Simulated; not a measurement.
Crystal: K2CuF4.

```xyz
7
Lattice="-2.0735 2.0735 6.3650 2.0735 -2.0735 6.3650 2.0735 2.0735 -6.3650" Properties=species:S:1:pos:R:3 pbc="T T T"
Cu    0.0000    0.0000    0.0000
K     0.0000    0.0000    8.1867
K     0.0000    0.0000    4.5433
F     0.0000    0.0000   10.7912
F     0.0000    0.0000    1.9388
F     0.0000    2.0735    0.0000
F     2.0735    0.0000    0.0000
```

- Program: an electronic-structure code
- Task: single point
- Functional: PBE
- Potentials or basis: built-in PAW
- Cutoff: 420 eV (not typed: the program's choice for these potentials)
- k mesh: 9 × 9 × 9
- Occupations: fermi-dirac, width 0.05 eV
- Spin: no spin polarisation

On this cell: pressure 1.6 GPa; largest force 0.342 eV/Å; band gap on the k mesh none (metal or under the smearing width).

The same run follows on a disturbed copy (atoms moved at random, drawn with an rms of 0.05 Å):

```
Cu K F
1.0
    -2.07350    2.07350    6.36500
     2.07350   -2.07350    6.36500
     2.07350    2.07350   -6.36500
Cu K F
1 2 4
Direct
  0.99699 0.01202 0.00730
  0.64831 0.65644 0.01491
  0.37670 0.35633 0.01865
  0.85349 0.84316 0.99874
  0.14218 0.15764 0.99316
  0.49509 0.99478 0.49457
  0.99592 0.49200 0.49435
```

**Question.** What does the disturbed cell give?

**Answer.** The energy (extrapolated to zero smearing) moves by +5.2 meV/atom; pressure 1.8 GPa; largest force 0.529 eV/Å; band gap on the k mesh none (metal or under the smearing width).

Forces in eV/Å, atoms in the order of the input:
```
Cu  -0.497  0.114 -0.141
K   -0.039 -0.020 -0.114
K    0.028 -0.129  0.037
F    0.045 -0.039 -0.442
F   -0.006  0.046  0.284
F    0.079 -0.012  0.165
F    0.390  0.040  0.210
```

Stress tensor (GPa, compression positive):
```
 1.10  0.02 -0.21
 0.02  0.90  0.33
-0.21  0.33  3.35
```

Caveats: an odd number of electrons without spin polarisation forces a metal; a magnetic or distorted state may lie lower; the run has no spin polarisation; semilocal functionals often make such compounds metallic where correlation or magnetic order opens a gap, which also shifts bond lengths.

Of two timed runs behind this (PBE single point; inputs of 7 atoms), the shorter needed 4.4 s of wall time and the longer 36 s, on 4 threads of Arm Neoverse V2. Launch command: `dft run input.yaml --threads 4 --pin off --max-ram 11264MiB --backend cpu --events-out ev --progress --plain --runs-dir out`. The hosts were shared, so the times are rough. The program was a development build.
